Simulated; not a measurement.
**BP: Be on a B site**

Method: DFT PBE, scalar-relativistic, plane waves, PAW. Run with 420 eV cutoff, 2×2×2 k-mesh, shifted by half a step, Gaussian smearing of 0.01 eV, collinear spin in charge 0 alone.

Host crystal, relaxed:

```
B P
1.0
     0.00000    2.27410    2.27410
     2.27410    0.00000    2.27410
     2.27410    2.27410    0.00000
B P
1 1
Direct
  0.00000 0.00000 0.00000
  0.25000 0.25000 0.25000
```

Supercell of 32 atoms, rows in host cell vectors: 1 -3 1; -3 1 1; 1 1 -3. Atoms relax at the host's cell, keeping the symmetry that the supercell leaves at the site. The cell is small, so energies carry finite-size errors of tenths of an eV. The host's Kohn–Sham gap is 1.25 eV. Atoms are taken from and returned to the elements' standard states. Charged cells are corrected for image charges with the computed static dielectric tensor (mean 9.3) and aligned with the host's potential at far atoms (alignment terms reach 0.12 eV; the program doubts the alignment in some charges, where it is up to 0.12 eV). No band-filling term is added, and the Fermi level counts from the host's valence band top.

Defect: Be on a B site at (0.000, 0.000, 0.000) of the host cell.

Question: What is the formation energy of the neutral defect?

Answer: 1.79 eV.

Question: Does the neutral defect carry a moment, and how do its surroundings relax?

Answer: It changes the cell's moment by 0.50 μB (a fraction, from partly filled bands). The nearest neighbours before are 4 P at 1.97 Å; after relaxation the atoms near the site are 4 P at 2.06 Å; the largest move is 0.09 Å.

Question: Charges +1, 0, -1 were computed. Which is stable where in the gap?

Answer: Among the charges computed the stable one is -1 at the valence band top and stays so across the gap. In charge +1, 0 the extra carrier would gain by moving to a band edge of the host, so it isn't bound in the gap. In charge +1, 0 the cell has partly filled bands: a level of the defect may be part filled, the carrier may sit in the host's bands, or levels may cross between the k points, so transitions that involve it are doubtful. Levels between neighbouring charges: (+1/0) -0.99 eV, (0/-1) -0.44 eV.

Run times: 7 of the runs behind this (inputs of 2 to 32 atoms) needed 0.82 to 27 s of wall time each (median 5.6 s), on 1 to 8 threads of Arm Neoverse V1 or Arm Neoverse V2 (where recorded). For example: PBE single point, 1.7 s on 4 threads; PBE relaxation (3 runs), 11 to 27 s each on 4 threads. Launch command of the longest: `dft run input.yaml --threads 4 --pin off --max-ram 6144MiB --backend cpu --events-out ev --progress --plain --runs-dir out`. This isn't a like-for-like benchmark. Some machines were shared with other jobs. The program was a development build.
